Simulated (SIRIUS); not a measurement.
## PtSeS under changes of volume

One of the cells (21.242 Å³/atom); the others are scaled copies at fixed shape and fractional positions:

```xyz
3
Lattice="3.6825 0.0000 0.0000 -1.8412 3.1891 0.0000 0.0000 0.0000 5.4264" Properties=species:S:1:pos:R:3 pbc="T T T"
Pt    0.0000    2.1261    0.0438
Se    0.0000    0.0000    4.1331
S     1.8412    1.0630    1.2495
```

The cell comes from a database or a generator and needn't be the stable form of this composition.

- Program: SIRIUS 7.12.0
- Functional: PBEsol
- Potentials or basis: all-electron FP-LAPW
- Cutoff: 206 eV
- Basis: apw+lo standard
- k mesh: 8 × 8 × 5
- Occupations: fermi-dirac, width 0.05 eV
- Spin: no spin polarisation

```tsv
volume (Å³/atom)	energy over the lowest point (meV/atom)	gap on the mesh (eV)
19.968	2.82	0.58
20.393	0.00	0.55
20.817	4.04	0.52
21.242	14.53	0.50
21.667	30.65	0.47
22.092	51.41	0.45
22.517	?	?
```

**Question.** What does the run at 22.517 Å³/atom give?

**Answer.** Energy over the lowest point 76.56 meV/atom; gap on the mesh 0.43 eV.

Worked out: A Birch-Murnaghan fit of order 3 (a polynomial in V^(-2/3)) to the other rows has its minimum at 20.35 Å³/atom with B0 = V·E''(V) = 130 GPa and B' = 5.1 at fixed shape and positions, which overstates the stiffness. It gives 76.59 meV/atom at 22.517 Å³/atom, against the run's 76.56. A straight line through the other rows of the gap, of slope -1.29 eV per unit of ln V, extrapolates to 0.42 eV, against the run's 0.43.

Energies are extrapolated to zero smearing.

Caveats: spin-orbit coupling is left out, which moves the levels of the heavy elements; an odd mesh through Γ misses points on the zone boundary, where band edges often lie; this functional lacks dispersion, which binds the layers, so the pressure and a relaxed spacing across them are unreliable (some runs).

Time and hardware: 7 timed runs behind this (PBEsol equation of state; inputs of 3 atoms) needed 2.2 to 2.6 min of wall time each (median 2.4 min), on one thread of Intel Xeon 6975P-C (Granite Rapids). The hosts were shared with other jobs, which can slow a run.
